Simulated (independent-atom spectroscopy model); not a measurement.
# Simulated characterisation of K₂PtBr₄

Density 4.113 g/cm³ (from a DFT-relaxed cell); formula mass 593 g/mol; mass fractions K 13.2 %, Pt 32.9 %, Br 53.9 %.

**Neutron scattering length density.** Calculated from tabulated bound coherent scattering lengths (real part) and cross sections, with absorption scaled as 1/v; nuclear scattering only.

Wavelength 1.798 Å.

```
Scattering length density                                : 1.84 × 10⁻⁶ Å⁻²
Critical q                                               : 0.00962 Å⁻¹
Absorption coefficient                                   : 0.176 cm⁻¹
Incoherent coefficient                                   : 0.00447 cm⁻¹
N × coherent cross section (no crystal structure)        : 0.159 cm⁻¹
1/e length, absorption and incoherent                    : 55.5 mm
X-ray scattering length density at Cu Kα (rₑNΣf₁, Henke) : 29.4 × 10⁻⁶ Å⁻²
```

**Ion backscattering.** Simulated ion backscattering from a thin film (Rutherford cross sections with L'Ecuyer screening, mean atomic weights, no energy loss or resonances); ideal resolution, and atoms about as light as the ion give no peak.

Conditions: 3 MeV ⁷Li ions, scattering angle 120°.

```csv
energy (keV),assignment,relative intensity,kinematic factor,cross section (b/sr)
1740,K,11.6,0.5799,0.799
2304,Br,80.8,0.7678,2.78
2693,Pt,100.0,0.8977,13.8
```
